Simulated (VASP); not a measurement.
# Si (Pm-3m) in VASP: single point with PBEsol

Aim: the single point of Si with PBEsol.

Program: VASP 6.6.1. These are calculated values, not measurements. Logs are shortened: lines on timing, memory, paths and dates and some standing lists are left out, and cuts for length are marked.

## Step 1: The cell of the first run

Symmetry: Pm-3m, No. 221, cubic system. The conventional cell has a = 2.983 Å, b = 2.983 Å, c = 2.983 Å, α = 90.00°, β = 90.00°, γ = 90.00°. Within 3.9 Å of Si (site symmetry m-3m) lie 6 Si at 2.98 Å.

## Step 2: Single point, PBEsol

File INCAR:

```
ALGO = Normal ; EDIFF = 1E-6
ENCUT = 500 ; GGA = PS
GGA_COMPAT = False ; ISIF = 2
ISMEAR = -1 ; LASPH = True
LCHARG = False ; LREAL = False
LWAVE = False ; NBANDS = 8
NELM = 120 ; PREC = Accurate
SIGMA = 0.05
```

File KPOINTS:

```
k-points
0
Gamma
  10 10 10
```

File POSCAR:

```
Si
1.0
    2.9830080000      0.0000000000      0.0000000000
    0.0000000000      2.9830080000      0.0000000000
    0.0000000000      0.0000000000      2.9830080000
Si
1
Direct
    0.5000000000      0.5000000000      0.5000000000
```

Potentials or basis: VASP PAW PBE potentials, release 64 (Si).

Run with:

```
cat potpaw_PBE.64/Si/POTCAR > POTCAR
mpirun -np 1 vasp_std > vasp.out
```

OUTCAR:

```text
EDIFF = 1E-6
   ENCUT = 500
   GGA = PS
   ISIF = 2
   ISMEAR = -1
   LASPH = True
   LREAL = False
   NELM = 120
   PREC = Accurate

 ion  position               nearest neighbor table
   1  0.500  0.500  0.500-

  LATTYP: Found a simple cubic cell.
 ALAT       =     2.9830080000

  Lattice vectors:

 A1 = (   2.9830080000,   0.0000000000,   0.0000000000)
 A2 = (   0.0000000000,   2.9830080000,   0.0000000000)
 A3 = (   0.0000000000,   0.0000000000,   2.9830080000)

Analysis of symmetry for initial positions (statically):
=====================================================================
 Subroutine PRICEL returns:
 Original cell was already a primitive cell.

 Routine SETGRP: Setting up the symmetry group for a
 simple cubic supercell.

 Subroutine GETGRP returns: Found 48 space group operations
 (whereof 48 operations were pure point group operations)
 out of a pool of 48 trial point group operations.

The static configuration has the point symmetry O_h .

Analysis of symmetry for dynamics (positions and initial velocities):
=====================================================================
 Subroutine PRICEL returns:
 Original cell was already a primitive cell.

 Routine SETGRP: Setting up the symmetry group for a
 simple cubic supercell.

 Subroutine GETGRP returns: Found 48 space group operations
 (whereof 48 operations were pure point group operations)
 out of a pool of 48 trial point group operations.

The dynamic configuration has the point symmetry O_h .

 Subroutine INISYM returns: Found 48 space group operations
 (whereof 48 operations are pure point group operations),
 and found     1 'primitive' translations

----------------------------------------------------------------------------------------

                                     Primitive cell

  volume of cell :      26.5438

  direct lattice vectors                    reciprocal lattice vectors
     2.983008000  0.000000000  0.000000000     0.335232088  0.000000000  0.000000000
     0.000000000  2.983008000  0.000000000     0.000000000  0.335232088  0.000000000
     0.000000000  0.000000000  2.983008000     0.000000000  0.000000000  0.335232088

  length of vectors
     2.983008000  2.983008000  2.983008000     0.335232088  0.335232088  0.335232088

  position of ions in fractional coordinates (direct lattice)
     0.500000000  0.500000000  0.500000000

  ion indices of the primitive-cell ions
   primitive index   ion index
                 1           1

----------------------------------------------------------------------------------------

 KPOINTS: k-points

Automatic generation of k-mesh.
 Grid dimensions read from file:
 generate k-points for:   10   10   10

 Generating k-lattice:

  Cartesian coordinates                     Fractional coordinates (reciprocal lattice)
     0.033523209  0.000000000  0.000000000     0.100000000  0.000000000  0.000000000
     0.000000000  0.033523209  0.000000000     0.000000000  0.100000000  0.000000000
     0.000000000  0.000000000  0.033523209     0.000000000  0.000000000  0.100000000

  Length of vectors
     0.033523209  0.033523209  0.033523209

  Shift w.r.t. Gamma in fractional coordinates (k-lattice)
     0.000000000  0.000000000  0.000000000

 Subroutine IBZKPT returns following result:
 ===========================================

 Found     56 irreducible k-points:

 Following reciprocal coordinates:
            Coordinates               Weight
  0.000000  0.000000  0.000000      1.000000
  0.100000  0.000000  0.000000      6.000000
  0.200000  0.000000  0.000000      6.000000
  0.300000  0.000000  0.000000      6.000000
  0.400000  0.000000  0.000000      6.000000
  0.500000  0.000000  0.000000      3.000000
[... 16 lines left out ...]
  0.200000  0.100000  0.100000     24.000000
  0.300000  0.100000  0.100000     24.000000
 [... further k-points ...]
   k-points           NKPTS =     56   k-points in BZ     NKDIM =     56   number of bands    NBANDS=      8
   number of dos      NEDOS =    301   number of ions     NIONS =      1
   total plane-waves  NPLWV =  13824
   dimension x,y,z NGX =    24 NGY =   24 NGZ =   24
   dimension x,y,z NGXF=    48 NGYF=   48 NGZF=   48
   ions per type =               1
   NGX,Y,Z   is equivalent  to a cutoff of  13.38, 13.38, 13.38 a.u.
   NGXF,Y,Z  is equivalent  to a cutoff of  26.75, 26.75, 26.75 a.u.
 SYSTEM =  unknown system
   PREC   = accura    normal or accurate (medium, high low for compatibility)
   ISTART =      0    job   : 0-new  1-cont  2-samecut
   ICHARG =      2    charge: 1-file 2-atom 10-const
   ISPIN  =      1    spin polarized calculation?
   LNONCOLLINEAR =      F non collinear calculations
   LSORBIT =      F    spin-orbit coupling
   LASPH  =      T    aspherical Exc in radial PAW
   ENCUT  =  500.0 eV  36.75 Ry    6.06 a.u.   5.44  5.44  5.44*2*pi/ulx,y,z
   NELM   =    120;   NELMIN=  2; NELMDL= -5     # of ELM steps
   EDIFF  = 0.1E-05   stopping-criterion for ELM
   LREAL  =      F    real-space projection
   EDIFFG = 0.1E-04   stopping-criterion for IOM
   NSW    =      0    number of steps for IOM
   IBRION =     -1    ionic relax: 0-MD 1-quasi-New 2-CG
   NFREE  =      0    steps in history (QN), initial steepest desc. (CG)
   ISIF   =      2    stress and relaxation
   ISYM   =      2    0-nonsym 1-usesym 2-fastsym
   POTIM  = 0.5000    time-step for ionic-motion
   TEBEG  =    0.0;   TEEND  =   0.0 temperature during run
   PSTRESS=    0.0 pullay stress
   NELECT =       4.0000    total number of electrons
   NUPDOWN=      -1.0000    fix difference up-down
   EMIN   =  10.00;   EMAX   =-10.00  energy-range for DOS
   EFERMI =   0.00;   METHOD = LEGACY
   ISMEAR =    -1;   SIGMA  =   0.05  broadening in eV -4-tet -1-fermi 0-gaus
   EFERMI_NEDOS =   21; number of points for ismear=-14 and -15
   IALGO  =     38    algorithm
   IMIX   =      4    mixing-type and parameters
     AMIX     =   0.40;   BMIX     =  1.00
     AMIX_MAG =   1.60;   BMIX_MAG =  1.00
  volume/ion in A,a.u.               =      26.54       179.13
  Fermi-wavevector in a.u.,A,eV,Ry     =   0.871178  1.646288 10.326165  0.758952
  Thomas-Fermi vector in A             =   1.990249
   LORBIT       =      0    0 simple, 1 ext, 2 COOP (PROOUT), +10 PAW based schemes
   GGA     = PS    functional components
   LHFCALC =     F    Hartree Fock is set to
   AEXX    =    0.0000 exact exchange contribution
   IVDW    =     0    specifies the selected vdW correction
   LEPSILON=     F    determine dielectric tensor
   LRPA    =     F    only Hartree local field effects (RPA)
 non-spin polarized calculation
  energy-cutoff  :      500.00
  volume of cell :       26.54
 maximum number of plane-waves:       691
 NGX is ok and might be reduce to    24
   NGX = 11   NGY = 11   NGZ = 11

 number of electron       4.0000000 magnetization

 Free energy of the ion-electron system (eV)
  ---------------------------------------------------
  ext. energy  EPLUGINS =         0.00000000
  ---------------------------------------------------
  free energy    TOTEN  =        -4.57913124 eV

  energy without entropy =       -4.57374455  energy(sigma->0) =       -4.57643789

 E-fermi :   3.3382     XC(G=0):  -8.8516

 val. band max:        3.3111037989   @ k =   0.5000   0.5000   0.4000
 cond. band min:       3.3499032325   @ k =   0.4000   0.4000   0.3000
 fundamental gap:      0.0387994335
 Fermi energy:         3.3381674960

 k-point     1 :       0.0000    0.0000    0.0000
  band No.  band energies     occupation
      1      -6.4816      2.00000
      2       8.2086      0.00000
      3       8.2086      0.00000
      4       8.2086      0.00000
      5      10.4720      0.00000
      6      10.4720      0.00000
      7      13.5599      0.00000
      8      22.2250      0.00000

 k-point     2 :       0.1000    0.0000    0.0000
  band No.  band energies     occupation
      1      -6.3331      2.00000
      2       6.4860      0.00000
      3       8.3231      0.00000
      4       8.3231      0.00000
      5      10.5960      0.00000
      6      11.8263      0.00000
      7      14.2881      0.00000
      8      21.0982      0.00000

 k-point     3 :       0.2000    0.0000    0.0000
  band No.  band energies     occupation
      1      -5.8956      2.00000
      2       4.1237      0.00000
      3       8.6524      0.00000
      4       8.6524      0.00000
      5      10.9513      0.00000
      6      12.9416      0.00000
      7      16.4869      0.00000
      8      19.1471      0.00000

 k-point     4 :       0.3000    0.0000    0.0000
  band No.  band energies     occupation
      1      -5.2026      2.00000
      2       1.9791      2.00000
      3       9.1416      0.00000
      4       9.1416      0.00000
      5      11.4743      0.00000
      6      13.8804      0.00000
      7      17.3376      0.00000
      8      17.3376      0.00000

 k-point     5 :       0.4000    0.0000    0.0000
  band No.  band energies     occupation
      1      -4.3746      2.00000
      2       0.2636      2.00000
      3       9.6479      0.00000
      4       9.6479      0.00000
      5      12.0069      0.00000
      6      15.0006      0.00000
      7      16.0054      0.00000
      8      16.0054      0.00000
[... 177 lines left out ...]
 k-point    22 :       0.1000    0.1000    0.1000
  band No.  band energies     occupation
      1      -6.0363      2.00000
      2       6.5368      0.00000
      3       6.5368      0.00000
      4       7.2466      0.00000
      5      12.9178      0.00000
      6      12.9178      0.00000
      7      15.0022      0.00000
      8      19.9340      0.00000

 k-point    23 :       0.2000    0.1000    0.1000
  band No.  band energies     occupation
      1      -5.5990      2.00000
      2       4.3683      0.00000
      3       6.8849      0.00000
      4       7.4565      0.00000
      5      13.2497      0.00000
      6      14.3849      0.00000
      7      16.2205      0.00000
      8      17.7715      0.00000

 k-point    24 :       0.3000    0.1000    0.1000
  band No.  band energies     occupation
      1      -4.9061      2.00000
      2       2.2451      2.00000
      3       7.4042      0.00000
      4       8.0219      0.00000
      5      13.7348      0.00000
      6      14.5144      0.00000
      7      15.8347      0.00000
      8      16.4474      0.00000

 [... further k-points ...]

------------------------ aborting loop because EDIFF is reached ----------------------------------------

  FORCE on cell =-STRESS in cart. coord.  units (eV):
  Direction    XX          YY          ZZ          XY          YZ          ZX
  --------------------------------------------------------------------------------------
  -------------------------------------------------------------------------------------
  Total       -2.8822160     -2.8822160     -2.8822160     -0.0000000     -0.0000000     -0.0000000
  in kB     -173.9697958   -173.9697958   -173.9697958     -0.0000000     -0.0000000     -0.0000000
  external PRESSURE =    -173.9697958 kB  Pullay stress =       0.0000000 kB

 VOLUME and BASIS-vectors are now :
 -----------------------------------------------------------------------------
  energy-cutoff  :      500.00
  volume of cell :       26.54
      direct lattice vectors                 reciprocal lattice vectors
     2.983008000  0.000000000  0.000000000     0.335232088  0.000000000  0.000000000
     0.000000000  2.983008000  0.000000000     0.000000000  0.335232088  0.000000000
     0.000000000  0.000000000  2.983008000     0.000000000  0.000000000  0.335232088

 POSITION                                       TOTAL-FORCE (eV/Angst)
 -----------------------------------------------------------------------------------
      1.49150      1.49150      1.49150         0.000000      0.000000      0.000000
 -----------------------------------------------------------------------------------
    total drift:                               -0.000000     -0.000000     -0.000000

  FREE ENERGIE OF THE ION-ELECTRON SYSTEM (eV)
  ---------------------------------------------------
  free  energy   TOTEN  =        -4.5791312404 eV

  energy  without entropy=       -4.5737445466  energy(sigma->0) =       -4.57643789
```

Wall time 4.1 s (1 thread of AMD EPYC 9R45 (Zen 5), shared host); peak memory 0.1 GiB.

Results:

```
Free energy            : -4.5791 eV
Pressure               : -17.4 GPa
Band gap on the k mesh : zero (band 2 reaches 8.21 eV, above the bottom of band 3 at 1.66 eV)
```

Caveat: the PAW data sets were made with another functional, which shifts forces and pressure a little.
